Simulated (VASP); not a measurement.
Here is a VASP 6.6.1 calculation.

The input INCAR:

```
PREC = Accurate
ENCUT = 520
EDIFF = 1E-6
ISMEAR = 0
SIGMA = 0.05
LREAL = F
LASPH = T
NELM = 100
ALGO = Fast
ISIF = 2
LWAVE = F
LCHARG = F
GGA = PE
NBANDS = 16
```

The input KPOINTS:

```
Automatic mesh
0
Gamma
  9 9 4
```

Contents of POSCAR:

```
AlAs
1.0
    4.0023940520      0.0000000000      0.0000000000
   -2.0011970260      3.4661749250      0.0000000000
    0.0000000000      0.0000000000      6.5778050000
Al As
2 2
Direct
    0.3333333333      0.6666666667      0.0006830000
    0.6666666667      0.3333333333      0.5006830000
    0.3333333333      0.6666666667      0.3525130403
    0.6666666667      0.3333333333      0.8525130403
```

Potentials or basis: VASP PAW PBE potentials, release 64 (Al, As).

Command:

```sh
$ cat potpaw_PBE.64/Al/POTCAR potpaw_PBE.64/As/POTCAR > POTCAR
$ mpirun -np 1 vasp_std > vasp.out
```

What does it give for the pressure?

2.9 GPa.

Predict the largest force.

1.729 eV/Å.

What does it give for the band gap on the k mesh?

1.57 eV, indirect (least direct gap 1.77 eV).

Forces in eV/Å, atoms in the order of the input:
```
Al   0.000  0.000 -1.729
Al   0.000  0.000 -1.729
As   0.000  0.000  1.729
As   0.000  0.000  1.729
```

Caveat: an odd mesh through Γ misses points on the zone boundary, where band edges often lie; forces of over 1 eV/Å show positions far from the minimum, so gaps and moduli don't describe the material at rest.

The PBE single point behind this (4 atoms in its input) took 43 s on one MPI rank of Intel Xeon Platinum 8488C (Sapphire Rapids). The host was shared with other jobs, which can slow a run.
